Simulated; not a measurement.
The system is TiAu.

```xyz
4
Lattice="4.6151 0.0000 0.0000 0.0000 2.9552 0.0000 0.0000 0.0000 4.9475" Properties=species:S:1:pos:R:3 pbc="T T T"
Au    3.4613    1.4776    3.3440
Au    1.1538    1.4776    1.6035
Ti    3.4613    0.0000    0.8896
Ti    1.1538    0.0000    4.0579
```

The cell is a database's computed one.

```yaml
Program: an electronic-structure code
Task: relaxation of cell and atoms
Functional: revPBE
Dispersion: D3(BJ)
Potentials_or_basis: built-in PAW
Cutoff: "420 eV (not typed: the program's choice for these potentials)"
k_mesh: 6 × 9 × 6
Occupations: fermi-dirac, width 0.05 eV
Spin: no spin polarisation
```

At the start: volume 16.87 Å³/atom.

Problem. Where does the relaxation end?

Solution. It ends after 6 steps and the volume is 15.89 Å³/atom (-5.8 %); space group Pmma (No. 51, to 0.05 Å).

The path:
```
step  energy change (eV)  largest force (eV/Å)  volume (Å³)
   1              0.0000                0.2586        67.48
   2             -0.0475                0.2148        60.52
   3             -0.1401                0.0294        64.00
   4             -0.1428                0.0132        63.59
   5             -0.1431                0.0062        63.54
   6             -0.1418                0.0063        63.54
```

Final structure:
```cif
data_structure
_symmetry_space_group_name_H-M 'P 1'
_symmetry_Int_Tables_number 1
_cell_length_a 4.5903
_cell_length_b 2.8332
_cell_length_c 4.8859
_cell_angle_alpha 90.000
_cell_angle_beta 90.000
_cell_angle_gamma 90.000
_cell_volume 63.54
loop_
_atom_site_label
_atom_site_type_symbol
_atom_site_fract_x
_atom_site_fract_y
_atom_site_fract_z
_atom_site_occupancy
Au1 Au 0.75000 0.50000 0.68051 1
Au2 Au 0.25000 0.50000 0.31949 1
Ti1 Ti 0.75000 0.00000 0.18419 1
Ti2 Ti 0.25000 0.00000 0.81581 1
```

Caveat: the plane-wave basis is chosen anew once the cell has moved, so the energies of steps on either side of that aren't comparable; the PAW data sets come from PBE, with cores solved anew for the run's functional, which leaves a small shift of forces and pressure.

Time and hardware: the revPBE+D3(BJ) cell relaxation behind this (4 atoms in its input) took 25 s on 2 threads of Intel Xeon Platinum 8259CL (Skylake/Cascade Lake), with a peak memory of 0.53 GiB. Command: `dft run input.yaml --threads 2 --pin off --max-ram 5632MiB --backend cpu --events-out ev --progress --plain --runs-dir out`. The host was shared with other jobs. The program was a development build.
